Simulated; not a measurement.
Crystal: FeNi3 (Awaruite).

```
Ni Fe
1.0
     3.54500    0.00000    0.00000
     0.00000    3.54500    0.00000
     0.00000    0.00000    3.54500
Ni Fe
3 1
Direct
  0.50000 0.50000 0.00000
  0.50000 0.00000 0.50000
  0.00000 0.50000 0.50000
  0.00000 0.00000 0.00000
```

Base run:

* Program: an electronic-structure code
* Functional: PBE
* Potentials or basis: all-electron LAPW, scalar-relativistic
* Cutoff: 282 eV
* Density cutoff: 1128 eV
* Basis error allowed: 0.002 eV/atom
* k mesh: 8 × 8 × 8
* Occupations: fermi-dirac, width 0.05 eV
* Spin: collinear spin, ferromagnetic start
* Starting moments: [1.0, 1.0, 1.0, 3.0] μB

Its results: pressure 0.1 GPa; net moment 4.90 μB per cell; site moments Ni +0.68; Fe +2.96 μB.

Problem. After a change of settings the same cell gave: pressure -9.4 GPa; net moment 4.88 μB per cell; site moments Ni +0.68; Fe +2.95 μB. Which change was it?
A. functional from PBE to PBEsol
B. functional from PBE to LDA
C. functional from PBE to r2SCAN

Solution. A.

PBEsol binds more tightly than PBE, so the same cell stands under less pressure.

Not every run made on this cell is shown here.

Wall times with 4 atoms in the input: PBE band structure, 23 s; PBEsol band structure, 24 s; LDA band structure, 30 s; r2SCAN band structure, 40 s. They ran on 4 threads of Intel Xeon Platinum 8259CL (Skylake/Cascade Lake). Each time covers all that its run computed. The hosts were shared, and the program was a development build.
